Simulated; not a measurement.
BaO:

```
Ba O
1.0
     0.00000    2.75000    2.75000
     2.75000    0.00000    2.75000
     2.75000    2.75000    0.00000
Ba O
1 1
Direct
  0.00000 0.00000 0.00000
  0.50000 0.50000 0.50000
```

Base run:

| Item | Value |
| --- | --- |
| Program | unnamed code |
| Functional | LDA |
| Potentials or basis | all-electron LAPW, scalar-relativistic |
| Cutoff | 198 eV (chosen from the basis error) |
| Basis error allowed | 0.001 eV/atom |
| k mesh | 8 × 8 × 8 |
| Occupations | fermi-dirac, width 0.05 eV |
| Spin | no spin polarisation |

Its results: band gap on the k mesh 1.83 eV, direct; pressure -2.8 GPa.

Problem. The run is repeated on the same cell with these changes: functional from LDA to r2SCAN. What comes out?

Solution. Band gap on the k mesh 2.29 eV, direct; pressure 1.9 GPa.

r2SCAN gives the wider gap, since meta-GGAs in the generalised Kohn-Sham scheme recover part of the derivative discontinuity.

Caveats: spin-orbit coupling is left out, which moves the levels of the heavy elements.

Wall times with 2 atoms in the input: LDA band structure, 6.1 s; r2SCAN band structure, 7.7 s. They ran on one thread of Intel Xeon 6975P-C (Granite Rapids). This isn't a like-for-like benchmark. The hosts were shared, so the times are rough. The program was a development build.
